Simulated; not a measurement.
# ZrC: the effect of functional

The system is ZrC.

```xyz
4
Lattice="3.3915 0.0000 0.0000 -1.6957 2.9371 0.0000 0.0000 0.0000 5.2901" Properties=species:S:1:pos:R:3 pbc="T T T"
Zr    1.6957    0.9790    3.9675
Zr    0.0000    1.9581    1.3225
C     0.0000    0.0000    2.6450
C     0.0000    0.0000    0.0000
```

The cell comes from a database or a generator and needn't be the stable form of this composition.

Alike in all runs:

- Program: an electronic-structure code
- Task: band structure
- Potentials or basis: all-electron LAPW, scalar-relativistic
- Basis error allowed: 0.002 eV/atom
- k mesh: 9 × 9 × 5
- Occupations: fermi-dirac, width 0.05 eV
- Spin: no spin polarisation

Question: One run gave: pressure -2.2 GPa. Which functional did it use?
A. PBEsol
B. LDA
C. r2SCAN

Answer: C.

| functional | cutoff | pressure (GPa) |
| --- | --- | --- |
| PBEsol | 235 eV | -7.8 |
| LDA | 234 eV | -11.7 |
| r2SCAN | 235 eV | -2.2 |

Not every run made on this cell is shown here.

Wall-clock times with 4 atoms in the input: PBEsol band structure, 12 s; LDA band structure, 12 s; r2SCAN band structure, 15 s. They ran on 2 threads of Arm Neoverse V2. This isn't a like-for-like benchmark. The hosts were shared, so the times are rough. The program was a development build.
